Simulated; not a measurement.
## VAgO₃ — coordination and ¹⁷O quadrupole coupling

Cell: a structure deposited in the COD whose atoms were relaxed with PBE, the cell held.

Space group C2/c (No. 15); a = 10.4370, b = 9.8970, c = 5.5320 Å, β = 99.69°.

```
site  Wyckoff  site symmetry       x       y       z
   V       8f              1  0.8050  0.9158  0.2172
 Ag5       4e              2  0.5000  0.7283  0.2500
 Ag7       4e              2  0.5000  0.0908  0.2500
  O9       8f              1  0.3682  0.2737  0.3432
 O13       8f              1  0.6421  0.9089  0.1700
 O17       8f              1  0.8572  0.0538  0.4259
```

One atom of each set is listed; the run and its k-mesh use a cell of 20 atoms with edges of 7.19, 7.19, 5.53 Å.

All values are calculated (DFT, PBE, plane waves and PAW, scalar-relativistic, 420 eV cutoff, Γ-centred 4×4×5 k-points, Fermi–Dirac smearing 0.02 eV), not measured.

Q(¹⁷O) = -25.58 mb.

**Question.** Order the O environments from the weakest to the strongest quadrupole coupling.
A. O9: 1 V at 1.66 Å; also 2 Ag at 2.38–2.43 Å
B. O17: 2 V at 1.81 Å, angle 126°; also 1 Ag at 2.58 Å
C. O13: 1 V at 1.68 Å; also 3 Ag at 2.41–2.54 Å

**Answer.** C (1.81 MHz, η = 0.17), B (2.36 MHz, η = 0.38), A (2.67 MHz, η = 0.06).

At O17 V_zz stands upright on the plane of its two bonds (within 11°). Like point charges on the first shell alone (each adding as 1/d³) would give another order (O13 < O9 < O17): the covalent part of each bond and the atoms beyond the first shell count as well.

Run time: the run behind this (20 atoms in its input) needed 4.9 min on one thread of AMD EPYC 7R13 (Zen 3). The command was `dft run input.yaml --threads 1 --pin off --max-ram 3072MiB --backend cpu --events-out ev --progress --plain --runs-dir out`. The host was shared, so the time is rough. The program was a development build.
